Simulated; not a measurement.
**CaMg2Bi2: properties at the relaxed cell**

One table from this session's results is given with a row withheld; the runs are named, their logs left out.

Method: DFT PBE, scalar-relativistic, plane waves, PAW.

**Starting point**

Symmetry: P-3m1, No. 164, trigonal system. The conventional cell has a = 4.790 Å, b = 4.790 Å, c = 7.731 Å, α = 90.00°, β = 90.00°, γ = 120.00°. Ca (site symmetry -3m) is surrounded by 6 Bi at 3.33 Å. Mg (site symmetry 3m) has 4 Bi at 2.95 to 3.00 Å as nearest neighbours. Bi (site symmetry 3m) has 4 Mg at 2.95 to 3.00 Å and 3 Ca at 3.33 Å as nearest neighbours.

Structure file:

```xyz
5
Lattice="4.7899 0.0000 0.0000 -2.3949 4.1482 0.0000 0.0000 0.0000 7.7307" Properties=species:S:1:pos:R:3 pbc="T T T"
Ca    0.0000    0.0000    0.0000
Mg    0.0000    2.7654    4.8546
Mg    2.3949    1.3827    2.8761
Bi    0.0000    2.7654    1.8515
Bi    2.3949    1.3827    5.8793
```

This cell was relaxed beforehand with the same method: volume 30.72 Å³/atom, gap on the mesh 0.44 eV.

The first run:

Contents of input.yaml:

```yaml
crystal:
  lattice:
    - [4.7898850996, 0.0, 0.0]
    - [-2.3949425498, 4.1481621774, 0.0]
    - [0.0, 0.0, 7.7307403589]
  atoms:
    - { symbol: Ca, position: [0.0, 0.0, 0.0] }
    - { symbol: Mg, position: [0.3333333333, 0.6666666667, 0.6279667116] }
    - { symbol: Mg, position: [0.6666666667, 0.3333333333, 0.3720332884] }
    - { symbol: Bi, position: [0.3333333333, 0.6666666667, 0.2394971184] }
    - { symbol: Bi, position: [0.6666666667, 0.3333333333, 0.7605028816] }
basis:
  ecutwfc: 500
kpoints:
  mp_grid: { grid: [9, 9, 6] }
  band_path:
    path:
      - [[0.0, 0.0, 0.0], [0.5, 0.0, 0.0], [0.33333333, 0.33333333, 0.0], [0.0, 0.0, 0.0], [0.0, 0.0, 0.5], [0.5, 0.0, 0.5], [0.33333333, 0.33333333, 0.5], [0.0, 0.0, 0.5]]
      - [[0.5, 0.0, 0.5], [0.5, 0.0, 0.0]]
      - [[0.33333333, 0.33333333, 0.5], [0.33333333, 0.33333333, 0.0]]
    npoints: 14
hamiltonian:
  xc: r2scan
scf:
  occupations: { method: gaussian, width: 0.02 }
  n_extra_bands: 12
output:
  forces: true
  stress: true
  eigenvalues: true
  populations: true
  dos: { projected: true, de: 0.02, nscf_kmesh: { grid: [14, 14, 9] } }
  bader: true
```

Command:

```sh
> dft run input.yaml --threads 1 --pin off --max-ram 2560MiB --backend cpu --events-out ev --progress --plain --runs-dir out
```

Among the steps run: The same geometry with r2SCAN; Seeking the band edges over the whole zone (r2SCAN); Levels beside the edges (r2SCAN); The same geometry with PBE with spin-orbit coupling; Level of theory: PBEsol.

One of the session's tables, all rows but one given; the rest of the session is left out.

| level | gap (eV) | pressure (GPa) |
| --- | --- | --- |
| PBE | 0.44 | 0.0 |
| r2SCAN | 1.04 | -0.8 |
| PBE with spin-orbit coupling | ? | ? |
| PBEsol | 0.39 | -1.4 |

Estimate the missing values for PBE with spin-orbit coupling.

The run gave: gap (eV): 0.04; pressure (GPa): 0.0. In the column «gap (eV)» it is the lowest.

All at the geometry relaxed with the first.

Time and hardware: 6 of the runs behind this (inputs of 5 atoms) took 48 s to 6.4 min of wall time each (median 1.8 min), on one thread of Arm Neoverse V1. Among them: PBE cell relaxation, 95 s; PBEsol single point, 2 min; r2SCAN single point, 3.1 min; PBE single point with spin-orbit coupling, 6.4 min. The times give a sense of scale, and aren't a controlled comparison. The hosts were shared, and the program was a development build.
